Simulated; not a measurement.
TiPd:

```xyz
4
Lattice="2.7808 0.0000 0.0000 0.0000 4.5576 0.0000 -0.2584 0.0000 4.8843" Properties=species:S:1:pos:R:3 pbc="T T T"
Pd    1.3756    1.1394    0.9010
Pd    1.1468    3.4182    3.9833
Ti    2.4741    1.1394    3.4206
Ti    0.0483    3.4182    1.4637
```

The cell comes from a database or a generator and needn't be the stable form of this composition.

Base run:

```yaml
Program: an electronic-structure code
Functional: PBEsol
Potentials_or_basis: all-electron LAPW, scalar-relativistic
Cutoff: 245 eV
Density_cutoff: 981 eV
Basis_error_allowed: 0.002 eV/atom
k_mesh: 10 × 6 × 6
Occupations: fermi-dirac, width 0.05 eV
Spin: no spin polarisation
```

Its results: pressure -4.0 GPa; largest force 0.009 eV/Å.

Q: The run is repeated on the same cell with these changes: functional from PBEsol to LDA. What comes out?

A: Pressure -9.0 GPa; largest force 0.051 eV/Å.

LDA binds more tightly than PBEsol, so the same cell stands under less pressure.

Not every run made on this cell is shown here.

Wall times with 4 atoms in the input: LDA band structure, 55 s; PBEsol band structure, 57 s. They ran on 2 threads of Arm Neoverse V2. Each time covers all that its run computed. The hosts were shared, and the program was a development build.
